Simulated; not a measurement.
# Point defect: F interstitial in ZnS

Computed with DFT PBE, scalar-relativistic, plane waves, PAW. Settings: 420 eV cutoff, 2×2×2 k-mesh, shifted by half a step, Gaussian smearing of 0.01 eV, collinear spin in charge 0 alone.

Host crystal, relaxed:

```
Zn S
1.0
     3.84407    0.00000    0.00000
    -1.92203    3.32906    0.00000
     0.00000    0.00000    6.30464
Zn S
2 2
Direct
  0.33333 0.66667 0.00027
  0.66667 0.33333 0.50027
  0.33333 0.66667 0.37473
  0.66667 0.33333 0.87473
```

Supercell of 48 atoms, rows in host cell vectors: 0 -2 -1; -2 0 -1; 2 2 -1. Atoms relax at the host's cell, keeping the symmetry that the supercell leaves at the site. The cell is small, so energies carry finite-size errors of tenths of an eV. The host's Kohn–Sham gap is 2.08 eV. Atoms are taken from and returned to the elements' standard states. Charged cells are corrected for image charges with the computed static dielectric tensor (mean 9.2) and aligned with the host's potential at far atoms (alignment terms reach 0.10 eV). No band-filling term is added, and the Fermi level counts from the host's valence band top.

Starting moments were lost in some runs.

Defect: F interstitial set at (0.000, 0.000, 0.179) of the host cell. Before relaxation its nearest neighbours are 3 Zn at 2.49 Å, 3 S at 2.54 Å, 3 S at 2.93 Å.

| charge | E_f at the valence band top (eV) | over the neutral state (eV) | moment (μB) | largest move (Å) | atoms near the site |
| --- | --- | --- | --- | --- | --- |
| 0 | -0.63 | 0.00 | 0.00 | 0.32 | 3 Zn at 2.16 Å |
| -1 | -0.56 | 0.06 | 0.00 | 0.32 | 3 Zn at 2.16 Å |

Among the charges computed the stable one is 0 at the valence band top, changing to -1 at 0.06 eV. In charge 0 the cell has partly filled bands: a level of the defect may be part filled, the carrier may sit in the host's bands, or levels may cross between the k points, so transitions that involve it are doubtful. Other sites of the defect weren't tried.

Run times: 6 of the runs behind this (inputs of 2 to 49 atoms) took 3.8 s to 12 min of wall time each (median 33 s), on 1 to 10 threads of Arm Neoverse V1 or Intel Xeon Platinum 8259CL (Skylake/Cascade Lake), where recorded. Among them: PBE single point (48 atoms), 40 s on 4 threads; PBE relaxation (2 runs, 49 atoms), 95 s to 12 min each on 4 threads. Launch command of the longest: `dft run input.yaml --threads 4 --pin off --max-ram 6144MiB --backend cpu --events-out ev --progress --plain --runs-dir out`. Each time covers all that its run computed. Some machines were shared, so the times are rough. The program was a development build.
